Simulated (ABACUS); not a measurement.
The system is LaTe.

```
CELL_PARAMETERS angstrom
0.00000 3.21800 3.21800
3.21800 0.00000 3.21800
3.21800 3.21800 0.00000
ATOMIC_POSITIONS crystal
La 0.00000 0.00000 0.00000
Te 0.50000 0.50000 0.50000
```

- Program: ABACUS 3.10.1
- Task: single point
- Functional: PBE
- Potentials or basis: PseudoDojo NC SR 0.4.1 PBE standard
- Cutoff: 1510 eV
- Density cutoff: 6041 eV
- Basis: plane waves
- k mesh: 7 × 7 × 7
- Occupations: fermi-dirac, width 0.05 eV
- Spin: no spin polarisation

On this cell: pressure 1.4 GPa; largest force zero by symmetry; band gap on the k mesh none (metal or under the smearing width).

The same run follows on a disturbed copy (atoms moved at random, drawn with an rms of 0.05 Å):

```xyz
2
Lattice="0.0000 3.2180 3.2180 3.2180 0.0000 3.2180 3.2180 3.2180 0.0000" Properties=species:S:1:pos:R:3 pbc="T T T"
La    0.0380   -0.0121    0.0062
Te    3.2500    3.2070    3.1954
```

Problem. What does the disturbed cell give?

Solution. The energy (extrapolated to zero smearing) moves by -5.8 meV/atom; pressure 1.4 GPa; largest force 0.167 eV/Å; band gap on the k mesh none (metal or under the smearing width).

Forces in eV/Å, atoms in the order of the input:
```
La  -0.034  0.006 -0.164
Te   0.034 -0.006  0.164
```

The energy falls, though the first cell shows no forces: that form is unstable against this distortion, unless noise or another electronic state is at work.

Timing: of two timed runs behind this (PBE single point; inputs of 2 atoms), the shorter needed 21 s of wall time and the longer 3.5 min, on 4 MPI ranks of Intel Xeon 6975P-C (Granite Rapids). Launch command: `OMP_NUM_THREADS=1 mpirun -np 4 abacus > log`. The hosts were shared with other jobs.
